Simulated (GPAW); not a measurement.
# TaO2: band structure with LDA

The system is TaO2.

```
Ta O
1.0
     5.00715    0.00000    0.00000
     0.00000    5.00715    0.00000
     0.00000    0.00000    2.87610
Ta O
2 4
Direct
  0.50000 0.50000 0.00000
  0.00000 0.00000 0.50000
  0.78528 0.78528 0.00000
  0.21472 0.21472 0.00000
  0.28528 0.71472 0.50000
  0.71472 0.28528 0.50000
```

The cell comes from a database or a generator and needn't be the stable form of this composition.

```
Program             : GPAW 26.7.0
Task                : band structure
Functional          : LDA
Potentials or basis : the program's PAW data sets (release 1.2.1) made for this functional
Cutoff              : 800 eV
Basis               : pw
k mesh              : 4 × 4 × 6
Occupations         : fermi-dirac, width 0.05 eV
Spin                : no spin polarisation
Maxiter             : 150
Band path           : GXMGZRAZ,XR,MA
Band points         : 100
```

```json
{
 "Pressure": "-14.7 GPa",
 "Largest force": "0.182 eV/Å",
 "Band gap along the path": "none (metal or under the smearing width)"
}
```

Forces in eV/Å, atoms in the order of the input:
```
Ta   0.000  0.000  0.000
Ta   0.000  0.000  0.000
O    0.129  0.129  0.000
O   -0.129 -0.129  0.000
O    0.129 -0.129  0.000
O   -0.129  0.129  0.000
```

Stress tensor (GPa, compression positive):
```
-15.01   0.00   0.00
  0.00 -15.01   0.00
  0.00   0.00 -13.94
```

Levels at the corners of the path, in eV from the Fermi level:
| point | band 22 | band 23 | band 24 | band 25 | band 26 | band 27 | band 28 | band 29 | band 30 | band 31 |
| --- | --- | --- | --- | --- | --- | --- | --- | --- | --- | --- |
| Γ | -3.81 | -3.53 | -3.00 | -1.66 | -1.27 | 0.42 | 1.71 | 1.71 | 2.86 | 4.01 |
| X | -4.25 | -3.72 | -3.72 | -0.72 | -0.72 | 2.22 | 2.22 | 2.49 | 2.49 | 4.77 |
| M | -4.58 | -3.87 | -3.87 | -1.50 | -1.50 | 1.77 | 1.77 | 2.62 | 2.62 | 4.50 |
| Γ | -3.81 | -3.53 | -3.00 | -1.66 | -1.27 | 0.42 | 1.71 | 1.71 | 2.86 | 4.01 |
| Z | -5.24 | -4.25 | -4.25 | 1.14 | 1.14 | 1.58 | 1.58 | 4.22 | 4.22 | 5.34 |
| R | -4.91 | -4.08 | -4.08 | -0.50 | -0.50 | 2.16 | 2.16 | 4.23 | 4.23 | 4.72 |
| A | -4.45 | -3.69 | -3.69 | 0.67 | 0.67 | 1.10 | 1.10 | 4.23 | 4.23 | 5.99 |
| Z | -5.24 | -4.25 | -4.25 | 1.14 | 1.14 | 1.58 | 1.58 | 4.22 | 4.22 | 5.34 |
| X | -4.25 | -3.72 | -3.72 | -0.72 | -0.72 | 2.22 | 2.22 | 2.49 | 2.49 | 4.77 |
| R | -4.91 | -4.08 | -4.08 | -0.50 | -0.50 | 2.16 | 2.16 | 4.23 | 4.23 | 4.72 |
| M | -4.58 | -3.87 | -3.87 | -1.50 | -1.50 | 1.77 | 1.77 | 2.62 | 2.62 | 4.50 |
| A | -4.45 | -3.69 | -3.69 | 0.67 | 0.67 | 1.10 | 1.10 | 4.23 | 4.23 | 5.99 |

Run time: 9.6 min on 1 thread of Intel(R) Xeon(R) Processor @ 2.50GHz (Skylake/Cascade Lake), on a shared host, peak memory 0.82 GiB.

Caveat: the k mesh is coarse (spacing up to 0.36 Å⁻¹), so the values aren't converged; spin-orbit coupling is left out, which moves the levels of the heavy elements.
